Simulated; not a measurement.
## ScAl (Cmcm), ideal shear of a crystal plane

Method: DFT r2SCAN, scalar-relativistic, plane waves, PAW. Settings: plane waves to 500 eV, k-mesh 14×11×5 (Γ-centred), Gaussian smearing 0.15 eV. No spin polarisation. Energies are free energies at this smearing, counted from the undisturbed cell; pressure is positive in compression.

The undisturbed cell (relaxed at this level; it needn't be the usual structure):

```
CELL_PARAMETERS angstrom
-3.36804 0.00000 0.00000
0.00000 0.00000 -4.34056
0.00000 -11.03743 0.00000
ATOMIC_POSITIONS crystal
Sc 0.00000 0.75000 0.58969
Sc 0.50000 0.75000 0.08969
Sc 0.00000 0.25000 0.91031
Sc 0.50000 0.25000 0.41031
Al 0.00000 0.75000 0.31982
Al 0.50000 0.75000 0.81982
Al 0.00000 0.25000 0.18018
Al 0.50000 0.25000 0.68018
```

The cut lies on the cell's a–b face, a (0 -1 0) plane (indices in the standard cell, whose axes needn't be the Cartesian ones shown) of area 14.62 Å², between layers 1.98 Å apart. Vector c is tilted by f times 1·a + 0·b (length 3.368 Å) with the atoms' Cartesian places fixed: one unrelaxed fault a cell. The traction is dγ/du, the slope of γ against the slip u in Å. Some rows repeat others by symmetry and weren't run.

```
     f  γ (mJ/m²) traction (GPa)
0.0000          0             0.0
0.1000         53             3.0
0.2000        183             4.4
0.3000        325             3.8
0.4000        428             2.1
0.5000        463             0.0
0.6000        428            -2.1
0.7000        325            -3.8
0.8000        183            -4.4
0.9000         53            -3.0
```

Problem. Read off the first barrier and the stress needed to climb it, and compare with Frenkel's sinusoid.

Solution. The first sampled maximum lies at f = 0.500, a slip of 1.68 Å, with γ ≈ 463 mJ/m², which stands in for the unstable fault energy γ_us, and the steepest sampled slope before it is 4.4 GPa. A sinusoid γ = γ_us sin²(πu/λ) with its maximum there has λ = 3.37 Å and a largest slope πγ_us/λ = 4.3 GPa (1 mJ/m² per Å = 0.01 GPa).

Problem. Is there a metastable fault on this line?

Solution. Apart from points where γ returns to about zero, no local minimum shows among the samples, so at this sampling the line offers no fault for a dislocation to split on; a fault can still lie off the line.

The cut is rigid; relaxing the faces lowers these energies and usually the stresses.

In a metal these slopes depend on the k mesh and the smearing.

Cost: 6 runs of about 4.5 core-minutes in all, on AMD EPYC 9R45 (Zen 5) (shared hosts).